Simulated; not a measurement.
A run of the program:

The input input.yaml:

```yaml
crystal:
  lattice:
    - [0.0, 2.179, 2.179]
    - [2.179, 0.0, 2.179]
    - [2.179, 2.179, 0.0]
  atoms:
    - { symbol: Si, position: [0.0, 0.0, 0.0] }
    - { symbol: C, position: [0.75, 0.75, 0.75] }
hamiltonian:
  xc: { exchange: b88, correlation: pbe }
  pseudopotentials: { kind: paw }
kpoints:
  mp_grid: { grid: [10, 10, 10] }
scf:
  occupations: { method: fermi_dirac, width: 0.05 }
output:
  forces: true
  stress: true
  write_density: true
  write_potential: true
  elf: true
  volumetric_format: npy
relax:
  f_tol: 0.01
  max_steps: 40
  cell: { stress_tol: 0.05 }
```

Potentials or basis: built-in PAW.

Run with:

```console
$ dft run input.yaml --threads 2 --pin off --max-ram 5120MiB --backend cpu --events-out ev --progress --plain --runs-dir out
```

Hardware: 2 threads of Arm Neoverse V1, on a shared host.

**Question.** Estimate the wall time of this run.

**Answer.** Wall time 3.9 s on 2 threads of Arm Neoverse V1, with other jobs on the host, peak memory 0.28 GiB. Counts: scf iterations 26, plane waves 411, k points 47, bands 8, ion steps 6.
